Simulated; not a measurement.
**Ideal shear of a crystal plane in ZrS$_{2}$**

All numbers below come from DFT PBE, scalar-relativistic, plane waves, PAW. Cutoff 420 eV, Γ-centred 7×4×2 k-points, Gaussian smearing of 0.05 eV. No spin polarisation. Energies are free energies at this smearing, counted from the undisturbed cell; pressure is positive in compression.

Reference structure (relaxed at this level):

```
Zr S
1.0
     1.84269   -3.19163    0.00000
     0.00000    0.00000   -6.75948
    11.05613    6.38326    0.00000
Zr S
4 8
Direct
  0.00000 0.00000 0.95835
  0.50000 0.00000 0.20835
  0.00000 0.00000 0.45835
  0.50000 0.00000 0.70835
  0.50000 0.78575 0.04168
  0.00000 0.78575 0.29168
  0.50000 0.78575 0.54168
  0.00000 0.78575 0.79168
  0.00000 0.21425 0.12502
  0.50000 0.21425 0.37502
  0.00000 0.21425 0.62502
  0.50000 0.21425 0.87502
```

The cell holds layers and no dispersion correction was added, so their binding is poorly described.

The cut lies on the cell's a–b face, a (1 0 0) plane (indices in the standard cell, whose axes needn't be the Cartesian ones shown) of area 24.91 Å², between layers 1.06 Å apart. Vector c is tilted by f times 0·a + 1·b (length 6.759 Å) with the atoms' Cartesian places fixed: one unrelaxed fault a cell. The traction is dγ/du, the slope of γ against the slip u in Å.

```
     f  γ (mJ/m²) traction (GPa)
0.0000          0             0.0
0.0833        630            21.4
0.1667       2027            22.8
0.2500       2744             1.8
0.3333       2532            -5.2
0.4167       2342            -2.0
0.5000       2289             0.3
0.5833       2308             0.1
0.6667       2360             1.3
0.7500       2304            -5.3
0.8333       1629           -17.9
0.9167        545           -17.3
```

Question: Read off the first barrier and the stress needed to climb it, and compare with Frenkel's sinusoid.

Answer: The traction changes sign between f = 0.250 and 0.333, so by linear interpolation the first maximum lies at f = 0.272, a slip of 1.84 Å, with γ ≈ 2744 mJ/m², which stands in for the unstable fault energy γ_us, and the steepest sampled slope before it is 22.8 GPa. A sinusoid γ = γ_us sin²(πu/λ) with its maximum there has λ = 3.67 Å and a largest slope πγ_us/λ = 23.5 GPa (1 mJ/m² per Å = 0.01 GPa).

Question: Is there a metastable fault on this line?

Answer: The samples dip to a local minimum of 2289 mJ/m² at f = 0.500. If it survives relaxation and slip across the line, it is a planar fault that lets a dislocation split into partials, more widely the lower its energy (an antiphase boundary, where the slip puts unlike atoms in each other's places).

The cut is rigid; relaxing the faces lowers these energies and usually the stresses.

The gap closes along the scan, which can put kinks into the curve.

Cost: 12 runs of about 6.9 core-minutes in all, on Intel Xeon Platinum 8124M (Skylake/Cascade Lake) (shared hosts).